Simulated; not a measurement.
## NiO₂: zone-centre modes

Computed with DFT PBE, scalar-relativistic, plane waves, PAW. Plane waves to 420 eV; Γ-centred k mesh 12×12×12; fixed occupations. No spin polarisation. Phonons by linear response, acoustic sum rule imposed.

Equilibrium structure at this level:
```
CELL_PARAMETERS angstrom
1.41060 0.81441 5.36319
-1.41060 0.81441 5.36319
0.00000 -1.62882 5.36319
ATOMIC_POSITIONS crystal
Ni 0.00000 0.00000 0.00000
O 0.72521 0.72521 0.72521
O 0.27479 0.27479 0.27479
```

It was relaxed at this level from a cell as deposited in COD. No dispersion correction is applied, so modes and constants that involve weak contacts between layers, chains or molecules come out too soft.

Problem. Is this structure stable against zone-centre distortions?

Solution. Yes, at Γ: no optical mode is imaginary. Strains and other wave vectors aren't tested by this run.

Problem. List the optical modes at Γ without the LO field (i marks imaginary ones).

Solution.
```json
{"frequency (cm⁻¹)": "478", "degeneracy": "2", "IR intensity of the level ((D/Å)²/amu)": "0.00"}
{"frequency (cm⁻¹)": "549", "degeneracy": "2", "IR intensity of the level ((D/Å)²/amu)": "32.13"}
{"frequency (cm⁻¹)": "554", "degeneracy": "1", "IR intensity of the level ((D/Å)²/amu)": "0.00"}
{"frequency (cm⁻¹)": "634", "degeneracy": "1", "IR intensity of the level ((D/Å)²/amu)": "0.21"}
```

The PBE phonon run behind this took 8.5 min on one thread of Arm Neoverse V2, with a peak memory of 1.5 GiB. The command was `dft run input.yaml --threads 1 --pin off --max-ram 2560MiB --backend cpu --events-out ev --progress --plain --runs-dir out`. The host was shared, so the time is rough. The program was a development build.
